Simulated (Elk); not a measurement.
TiO2 (Anatase) in Elk: the effect of functional

TiO2 (Anatase):

```
Ti O
1.0
    -1.89210    1.89210    4.75730
     1.89210   -1.89210    4.75730
     1.89210    1.89210   -4.75730
Ti O
2 4
Direct
  0.75000 0.25000 0.50000
  0.00000 0.00000 0.00000
  0.79190 0.79190 0.00000
  0.54190 0.04190 0.50000
  0.95810 0.45810 0.50000
  0.20810 0.20810 0.00000
```

Alike in all runs:

| Property | Result |
| --- | --- |
| Program | Elk 11.2.3 (patched build) |
| Task | band structure |
| Potentials or basis | APW+lo |
| rgkmax | 8 |
| k mesh | 10 × 10 × 10 |
| Occupations | fermi-dirac, width 0.05 eV |
| Spin | no spin polarisation |

Question: One run gave: gap on the mesh 2.90 eV. Which functional did it use?
A. PBEsol
B. TB-mBJ
C. LDA

Answer: B.

| functional | gap on the mesh (eV) |
| --- | --- |
| PBEsol | 2.08 |
| LDA | 2.02 |
| TB-mBJ | 2.90 |

Caveats: this is a model potential without an energy functional, so only levels have meaning (some runs).

Wall time of the runs with 6 atoms in the input: PBEsol band structure, 1.7 min; LDA band structure, 2 min; TB-mBJ band structure, 9 min. They ran on 8 threads of AMD EPYC 9R45 (Zen 5). This isn't a like-for-like benchmark. The hosts were shared with other jobs, which can slow a run.
